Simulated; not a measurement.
# GeSe (Fm-3m): further runs

The runs below take GeSe through single point, with PBE.

Everything below comes from runs of the program. Logs are shortened: lines on timing, memory, paths and dates and some standing lists are left out, and cuts for length are marked.

### Step 1. The crystal as given

It takes space group Fm-3m (No. 225, cubic). The conventional cell has a = 5.617 Å, b = 5.617 Å, c = 5.617 Å, α = 90.00°, β = 90.00°, γ = 90.00°. Around Se (site symmetry m-3m) lie 6 Ge at 2.81 Å. Ge (site symmetry m-3m) has 6 Se at 2.81 Å as nearest neighbours.

Measurements of this composition are mostly on another form, of space group No. 62.

### Step 2. Single point, PBE, 20.82 Å³/atom (volume scaled by 0.94)

Contents of input.yaml:

```yaml
crystal:
  lattice:
    - [0.0, 2.7511221876, 2.7511221876]
    - [2.7511221876, 0.0, 2.7511221876]
    - [2.7511221876, 2.7511221876, 0.0]
  atoms:
    - { symbol: Se, position: [0.5, 0.5, 0.5] }
    - { symbol: Ge, position: [0.0, 0.0, 0.0] }
kpoints:
  mp_grid: { grid: [8, 8, 8] }
scf:
  occupations: { method: fermi_dirac, width: 0.05 }
hamiltonian:
  xc: pbe
  pseudopotentials: { kind: all_electron, lapw: { basis_error: 0.0005 } }
output:
  forces: true
  stress: true
  eigenvalues: true
```

Potentials or basis: all-electron LAPW, scalar-relativistic.

Launch:

```
dft run input.yaml --threads 1 --pin off --max-ram 2560MiB --backend cpu --events-out ev --progress --plain --runs-dir out
```

Output:

```text
Warning: RAYON_NUM_THREADS=1 ignored (pool sized by the plan → 1); use --threads N
LAPW: plane waves up to 8.021 Å⁻¹, error target 5.0e-4 eV per atom; small_component_spin mean_spin; Ge in spheres of 1.396 Å, 22 of its electrons in bands, Dirac shells []; Se in spheres of 1.355 Å, 24 of its electrons in bands, Dirac shells [] (how accurate: hamiltonian.pseudopotentials.lapw.basis_error, Limitations)
Engine: dft, x86_64-unknown-linux-gnu
Pseudopotentials: kind: all_electron
Pseudopotential: Se, LAPW, valence charge 24, lapw/all_electron/scalar/gaussian/Se, Koelling and Harmon's equation, gaussian nucleus
Pseudopotential: Ge, LAPW, valence charge 22, lapw/all_electron/scalar/gaussian/Ge, Koelling and Harmon's equation, gaussian nucleus
Functional definition: PBE
  parameter kappa = 0.804
  parameter beta = 0.06672455060314922
  exchange = pbe_x(kappa = kappa, mu = beta*pi^2/3)
  correlation = pbe_c(beta = beta)
Crystal: 2 atoms, lattice volume = 41.645 Å³
Basis set: ecut = 245.13204188556574 eV, 339 PW (Γ), exchange–correlation at level 2
Bands: 28, of which v1, the nominal top of the filled ones, is band 23 counted from 1 (22 counted from 0)
Symmetry: 48 space group operations
Space group: Fm-3m (ITA 225), of the structure as read, at distance tolerance 3.5e-5 Å
k-points: 29 of 512
Non-local potential: Se, projectors of the file, none
Non-local potential: Ge, projectors of the file, none
Initial density: superposition of atomic densities (chi_scale 0.1, normalization cell, long waves kept (reshape's long-wave potential 0.00 eV rms))
Initial wavefunctions: plane waves of lowest kinetic energy (no species holds an atomic orbital)
Functional: x = pbe(κ = 0.804, μ = 0.2195149727645171), c = pbe(β = 0.06672455060314922)
iter 1 solved again at ethr=5.37e-4 eV; its pass at ethr=1.00e-1 eV (dr2=2.47e-1 eV) is discarded
SCF iter   1: F=—  HF=-123242.399720 eV  |F-HF|=—  |Δ(HF+E_count)|=         —  Δρ=1.87e-2  dr2=2.47e-1  ethr=5.37e-4  ⟨swp⟩=2.3  Hψ=5165  notcnv=0
preconditioner: auto → none  [insulator: Δε(μ)=0.318 eV  Ē_g=20.651 eV  σ=0.050 eV  W_gap=0.92  n_scr=14 (ndim 8)  ℏωp=25.7 eV  f_vac=0.020  D(μ)=0.02/eV (n_scr^D=0)  ε∞_Penn≈2.6]
iter 2 solved again at ethr=2.20e-5 eV; its pass at ethr=5.37e-4 eV (dr2=1.01e-2 eV) is discarded
SCF iter   2: F=—  HF=-123242.339948 eV  |F-HF|=—  |Δ(HF+E_count)|=   5.98e-2  Δρ=5.57e-3  dr2=1.01e-2  ethr=2.20e-5  ⟨swp⟩=2.0  Hψ=4212  notcnv=0
SCF iter   3: F=—  HF=-123242.336041 eV  |F-HF|=—  |Δ(HF+E_count)|=   3.91e-3  Δρ=3.46e-3  dr2=5.17e-3  ethr=2.20e-5  ⟨swp⟩=2.0  Hψ=2430  notcnv=0
SCF iter   4: F=—  HF=-123242.337329 eV  |F-HF|=—  |Δ(HF+E_count)|=   1.29e-3  Δρ=1.31e-3  dr2=7.73e-4  ethr=1.12e-5  ⟨swp⟩=2.0  Hψ=2414  notcnv=0
SCF iter   5: F=—  HF=-123242.337356 eV  |F-HF|=—  |Δ(HF+E_count)|=   2.70e-5  Δρ=2.24e-4  dr2=2.17e-5  ethr=1.68e-6  ⟨swp⟩=2.0  Hψ=2411  notcnv=0
SCF iter   6: F=—  HF=-123242.337363 eV  |F-HF|=—  |Δ(HF+E_count)|=   6.90e-6  Δρ=3.71e-5  dr2=6.69e-7  ethr=4.71e-8  ⟨swp⟩=2.4  Hψ=2425  notcnv=0
SCF iter   7: F=-123242.337363 eV  HF=-123242.337363 eV  |F-HF|=1.24e-8  |Δ(HF+E_count)|=   7.71e-7  Δρ=4.67e-6  dr2=5.34e-9  ethr=1.46e-9  ⟨swp⟩=3.0  Hψ=2527  notcnv=0
SCF 1 converged in 7 iterations: F = -123242.337363 eV  dr2 = 5.34e-9
SCF converged after 7 iterations
Free energy (F): -123242.337363 eV
Harris-Foulkes:  -123242.337363 eV  (|F-HF|=1.24e-8)
Internal energy: -123242.337136 eV  (E = F + TS)
E sigma→0 (E₀):  -123242.337250 eV
Entropy (-TS):   -0.000227 eV (-0.114 meV/atom)
Fermi energy:    11.963134 eV
--- Per-component energies (eV) ---
  E_band       = -2560.080234
  E_kinetic    = 126011.447114
  E_xc         = -4565.848310
  E_electrostatic = -244687.935940  (all electrons and nuclei)
  E_smearing   = -0.000227  (= −TS)
  E_closure    = 0.000000  (closes the sum)
  E_atoms      = -123233.971925  (free atoms, spherical and without spin; not in F)
  Σ components = -123242.337363   (vs F -123242.337363, Δ=0.00e0)
  Basis errors (estimates in eV, not in F): energy 1.8e-4 per atom: plane waves 1.7e-4 (9.3e-5 summed), levels above the bands 5.7e-52, relativity 1.1e-8, radial functions 5.4e-6, core shells 2.9e-14; eigenvalues (radial functions only) 2.0e-6; not estimated: angular momenta, meshes, grids; target (lapw.basis_error) 5.0e-4; muffin-tin radii Ge 1.396 Å, Se 1.355 Å
--- Forces (eV/Å), atoms counted from 1 ---
  atom   1  Se    -0.00000000     0.00000000     0.00000000
  atom   2  Ge     0.00000000    -0.00000000     0.00000000
  max |Σ_I F_I| component: 1.23e-31 eV/Å
--- Stress (GPa, compression-positive) ---
        5.997014      -0.000000       0.000000
       -0.000000       5.997014       0.000000
        0.000000       0.000000       5.997014
  P = ⅓ Tr σ = 5.9970 GPa (59.970 kbar)
--- Band table (eV; the first three rows and the last of 29) ---
  k-point 0: bands = ["-196.8033", "-152.5103", "-136.2706", "-136.2706", "-136.2706", "-99.6424", "-99.6424", "-99.6424", "-36.4859", "-36.4859", "-36.4840", "-36.4840", "-36.4840", "-13.4006", "-13.4006", "-13.3973", "-13.3973", "-13.3973", "-3.6715", "6.5774", "9.2737", "9.2737", "9.2737", "16.0619", "16.0619", "16.0619", "17.6380", "17.6380"]
  k-point 1: bands = ["-196.8033", "-152.5103", "-136.2706", "-136.2706", "-136.2706", "-99.6424", "-99.6424", "-99.6424", "-36.4859", "-36.4859", "-36.4840", "-36.4840", "-36.4840", "-13.4010", "-13.4010", "-13.3971", "-13.3965", "-13.3965", "-3.5027", "5.6404", "9.2800", "9.2800", "9.9121", "15.1584", "15.1584", "15.2526", "17.6846", "18.0822"]
  k-point 2: bands = ["-196.8033", "-152.5103", "-136.2706", "-136.2706", "-136.2706", "-99.6424", "-99.6424", "-99.6424", "-36.4859", "-36.4859", "-36.4839", "-36.4839", "-36.4839", "-13.4025", "-13.4025", "-13.3967", "-13.3943", "-13.3943", "-3.0263", "4.0034", "9.3278", "9.3278", "10.7394", "13.7676", "13.7676", "13.9422", "18.2812", "19.3001"]
  k-point 28: bands = ["-196.8033", "-152.5103", "-136.2706", "-136.2706", "-136.2706", "-99.6424", "-99.6424", "-99.6424", "-36.4860", "-36.4857", "-36.4838", "-36.4838", "-36.4834", "-13.4106", "-13.4004", "-13.3946", "-13.3946", "-13.3882", "-1.5129", "3.1901", "5.8286", "5.8286", "10.8423", "12.9119", "17.4334", "17.4334", "19.2554", "19.2554"]
```

Wall time 6.4 s (1 thread of Intel Xeon Platinum 8488C (Sapphire Rapids), shared host); peak memory 0.38 GiB.

Results:

| Quantity | Value |
| --- | --- |
| Free energy | -123242.3374 eV |
| Pressure | 6.0 GPa |
| Band gap on the k mesh | 0.36 eV, direct |

### Step 3. Single point, PBE, 21.27 Å³/atom (volume scaled by 0.96)

Changes to input.yaml since step 2:

```diff
@@ -2,5 +2,5 @@
   lattice:
-    - [0.0, 2.7511221876, 2.7511221876]
-    - [2.7511221876, 0.0, 2.7511221876]
-    - [2.7511221876, 2.7511221876, 0.0]
+    - [0.0, 2.7704969259, 2.7704969259]
+    - [2.7704969259, 0.0, 2.7704969259]
+    - [2.7704969259, 2.7704969259, 0.0]
   atoms:
```

Potentials or basis: all-electron LAPW, scalar-relativistic.

Launch:

```
dft run input.yaml --threads 1 --pin off --max-ram 2560MiB --backend cpu --events-out ev --progress --plain --runs-dir out
```

Run time: 6.7 s. Hardware: 1 thread of Intel Xeon Platinum 8488C (Sapphire Rapids), shared host; peak memory 0.37 GiB.

The run converged. Its results:

```
Free energy            : -123242.3658 eV
Pressure               : 4.3 GPa
Band gap on the k mesh : 0.28 eV, direct
```

### Step 4. Single point, PBE, 21.71 Å³/atom (volume scaled by 0.98)

Changes to input.yaml since step 3:

```diff
@@ -2,5 +2,5 @@
   lattice:
-    - [0.0, 2.7704969259, 2.7704969259]
-    - [2.7704969259, 0.0, 2.7704969259]
-    - [2.7704969259, 2.7704969259, 0.0]
+    - [0.0, 2.789604405, 2.789604405]
+    - [2.789604405, 0.0, 2.789604405]
+    - [2.789604405, 2.789604405, 0.0]
   atoms:
```

Launch:

```
dft run input.yaml --threads 1 --pin off --max-ram 2560MiB --backend cpu --events-out ev --progress --plain --runs-dir out
```

It took 6 s on 1 thread of Intel Xeon Platinum 8488C (Sapphire Rapids), shared host; peak memory 0.38 GiB.

The run converged. Its results:

```yaml
Free_energy: -123242.3856 eV
Pressure: 2.8 GPa
Band_gap_on_the_k_mesh: 0.21 eV, direct
```

### Step 5. Single point, PBE, 22.15 Å³/atom

Changes to input.yaml since step 4:

```diff
@@ -2,5 +2,5 @@
   lattice:
-    - [0.0, 2.789604405, 2.789604405]
-    - [2.789604405, 0.0, 2.789604405]
-    - [2.789604405, 2.789604405, 0.0]
+    - [0.0, 2.8084536552, 2.8084536552]
+    - [2.8084536552, 0.0, 2.8084536552]
+    - [2.8084536552, 2.8084536552, 0.0]
   atoms:
```

Launch:

```
dft run input.yaml --threads 1 --pin off --max-ram 2560MiB --backend cpu --events-out ev --progress --plain --runs-dir out
```

Wall time 8.2 s (1 thread of Intel Xeon Platinum 8488C (Sapphire Rapids), shared host); peak memory 0.38 GiB.

The run converged. Its results:

```yaml
Free_energy: -123242.3974 eV
Pressure: 1.5 GPa
Band_gap_on_the_k_mesh: 0.14 eV, direct
```

### Step 6. Single point, PBE, 22.59 Å³/atom (volume scaled by 1.02)

Changes to input.yaml since step 5:

```diff
@@ -2,5 +2,5 @@
   lattice:
-    - [0.0, 2.8084536552, 2.8084536552]
-    - [2.8084536552, 0.0, 2.8084536552]
-    - [2.8084536552, 2.8084536552, 0.0]
+    - [0.0, 2.8270532281, 2.8270532281]
+    - [2.8270532281, 0.0, 2.8270532281]
+    - [2.8270532281, 2.8270532281, 0.0]
   atoms:
```

Potentials or basis: all-electron LAPW, scalar-relativistic.

Launch:

```
dft run input.yaml --threads 1 --pin off --max-ram 2560MiB --backend cpu --events-out ev --progress --plain --runs-dir out
```

Wall time 7.4 s (1 thread of Intel Xeon Platinum 8488C (Sapphire Rapids), shared host); peak memory 0.38 GiB.

Results (log left out):

- Free energy: -123242.4023 eV
- Pressure: 0.3 GPa
- Band gap on the k mesh: 0.07 eV, direct

### Step 7. Single point, PBE, 23.04 Å³/atom (volume scaled by 1.04)

Changes to input.yaml since step 6:

```diff
@@ -2,5 +2,5 @@
   lattice:
-    - [0.0, 2.8270532281, 2.8270532281]
-    - [2.8270532281, 0.0, 2.8270532281]
-    - [2.8270532281, 2.8270532281, 0.0]
+    - [0.0, 2.845411231, 2.845411231]
+    - [2.845411231, 0.0, 2.845411231]
+    - [2.845411231, 2.845411231, 0.0]
   atoms:
```

Launch:

```
dft run input.yaml --threads 1 --pin off --max-ram 2560MiB --backend cpu --events-out ev --progress --plain --runs-dir out
```

Run time: 8.9 s. Hardware: 1 thread of Intel Xeon Platinum 8488C (Sapphire Rapids), shared host; peak memory 0.38 GiB.

The run converged. Its results:

```
Free energy            : -123242.4008 eV
Pressure               : -0.8 GPa
Band gap on the k mesh : 0.01 eV, direct
```

### Step 8. Single point, PBE, 23.48 Å³/atom (volume scaled by 1.06)

Changes to input.yaml since step 7:

```diff
@@ -2,5 +2,5 @@
   lattice:
-    - [0.0, 2.845411231, 2.845411231]
-    - [2.845411231, 0.0, 2.845411231]
-    - [2.845411231, 2.845411231, 0.0]
+    - [0.0, 2.863535358, 2.863535358]
+    - [2.863535358, 0.0, 2.863535358]
+    - [2.863535358, 2.863535358, 0.0]
   atoms:
```

Launch:

```
dft run input.yaml --threads 1 --pin off --max-ram 2560MiB --backend cpu --events-out ev --progress --plain --runs-dir out
```

Run time: 7.6 s. Hardware: 1 thread of Intel Xeon Platinum 8488C (Sapphire Rapids), shared host; peak memory 0.37 GiB.

The run converged. Its results:

| Property | Result |
| --- | --- |
| Free energy | -123242.3935 eV |
| Pressure | -1.8 GPa |
| Band gap on the k mesh | 0.05 eV, direct |
